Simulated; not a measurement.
Runs of the program on SbPt. The structure is hexagonal, space group P6_3/mmc (No. 194). Conventional cell: a = 4.120 Å, b = 4.120 Å, c = 5.470 Å, α = 90.00°, β = 90.00°, γ = 120.00°. Pt (site symmetry -3m) has 2 Pt at 2.73 Å and 6 Sb at 2.74 Å as nearest neighbours. Around Sb (site symmetry -6m2) lie 6 Pt at 2.74 Å.

```csv
task,level,U,k mesh,hubbard projectors,double counting,points for each segment of the path,screening (1/Å),share of exact exchange,mesh quality,gap on the mesh (eV),pressure (GPa)
projected density of states,PBEsol+U,Pt d U = 8 eV,8 × 8 × 5,ortho-atomic (the default),fll (the default),-,-,-,not flagged,none,5.3
band structure,PBEsol,-,8 × 8 × 5,-,-,14,-,-,not flagged,none,(b)
projected density of states,PBEsol+U,Pt d U = 4 eV,8 × 8 × 5,ortho-atomic (the default),fll (the default),-,-,-,not flagged,none,4.0
single point,HSE06 form with a typed share of exact exchange,-,4 × 4 × 3,-,-,-,0.4,0.25,coarse,none,-
projected density of states,PBEsol+U,Pt d U = 5 eV,8 × 8 × 5,ortho-atomic (the default),fll (the default),-,-,-,not flagged,none,(a)
projected density of states,PBEsol+U,Pt d U = 2 eV,8 × 8 × 5,ortho-atomic (the default),fll (the default),-,-,-,not flagged,none,3.7
single point,HSE06 form with a typed share of exact exchange,-,4 × 4 × 3,-,-,-,0.6,0.25,coarse,none,-
```

Alike in all rows: potentials or basis built-in PAW; no spin polarisation; cell as given; cutoff (eV) 420; smearing fermi-dirac 0.05 eV.

Question: Fill in the values left out.

Answer: (a) 4.2; (b) 3.6.

Caveats: some runs use coarse meshes; the PAW data sets come from PBE, with cores solved anew for the run's functional, which leaves a small shift of forces and pressure; U without spin polarisation on a metal has little footing (some runs); the U is typed as a test and isn't derived for this compound (some runs).

A k mesh can miss the band edges, and the runs leave out spin-orbit coupling on Pt, Sb.

A gap of «none» marks a metal or a gap under the smearing width.

Not every run made on this cell is shown here.

Time and hardware: 7 timed runs behind this (inputs of 4 atoms) took 12 to 67 s of wall time each (median 37 s), on 1 to 2 threads of various Arm Neoverse and Intel Xeon processors. Of these: PBEsol band structure, 12 s on 2 threads. Launch command of the longest: `dft run input.yaml --threads 1 --pin off --max-ram 3584MiB --backend cpu --events-out ev --progress --plain --runs-dir out`. The hosts were shared, and the program was a development build.
